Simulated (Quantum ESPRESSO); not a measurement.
# RbBi under changes of volume

One of the cells (42.355 Å³/atom); the others are scaled copies at fixed shape and fractional positions:

```
Bi Rb
1.0
     4.68527    0.00000    0.00000
     0.00000    4.68527    0.00000
     0.00000    0.00000    3.85888
Bi Rb
1 1
Direct
  0.00000 0.00000 0.00000
  0.50000 0.50000 0.50000
```

The cell comes from a database or a generator and needn't be the stable form of this composition.

* Program: Quantum ESPRESSO 7.5
* Functional: PBE
* Potentials or basis: SSSP 1.3 efficiency PBE
* Cutoff: 816 eV
* Density cutoff: 5987 eV
* k mesh: 6 × 6 × 7
* Occupations: fermi-dirac, width 0.05 eV
* Spin: no spin polarisation

```csv
volume (Å³/atom),energy over the lowest point (meV/atom),pressure (GPa)
39.813,?,?
40.660,0.61,0.2
41.507,0.00,-0.1
42.355,1.14,-0.4
43.202,3.84,-0.7
44.049,7.95,-1.0
44.896,13.31,-1.2
```

Task: What does the run at 39.813 Å³/atom give?

Result: Energy over the lowest point 3.18 meV/atom; pressure 0.6 GPa.

Worked out: A Birch-Murnaghan fit of order 3 (a polynomial in V^(-2/3)) to the other rows has its minimum at 41.37 Å³/atom with B0 = V·E''(V) = 16.4 GPa and B' = 4.4 at fixed shape and positions, which overstates the stiffness. It gives 3.17 meV/atom at 39.813 Å³/atom, against the run's 3.18, and -dE/dV = 0.7 GPa, against 0.6.

Energies are extrapolated to zero smearing.

Time and hardware: 7 timed runs behind this (PBE single point; inputs of 2 atoms) needed 46 to 55 s of wall time each (median 47 s), on one thread of Arm Neoverse V2. Launch command: `OMP_NUM_THREADS=1 pw.x -in pw.in > pw.out`. The hosts were shared with other jobs, which can slow a run.
